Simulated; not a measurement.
Theory: DFT PBE, scalar-relativistic, plane waves, PAW.

Plane waves to 420 eV, a k mesh through Γ of 12×12×12 on the computed 2-atom cell and Gaussian smearing (0.10 eV); no spin polarisation.

Structure with the computed forces (eV/Å) in the last three columns:

```xyz
2
Lattice="3.0879 0.0169 0.0389 0.0169 2.9176 -0.0878 0.0389 -0.0878 2.9887" Properties=species:S:1:pos:R:3:forces:R:3 pbc="T T T" pressure_GPa=6.34
Al    0.0141    0.0262   -0.0001   -0.1870   -0.3610   -0.0840
Ir    1.5578    1.3971    1.4700    0.1870    0.3610    0.0840
```

Stress tensor (GPa, compression positive):

```
 4.62 -2.06 -3.93
-2.06 10.93  7.97
-3.93  7.97  3.46
```

Spin–orbit coupling is left out, which can shift energies with elements as heavy as these.

The PBE single point behind this (2 atoms in its input) needed 41 s on one thread (processor not recorded). The program was a development build.
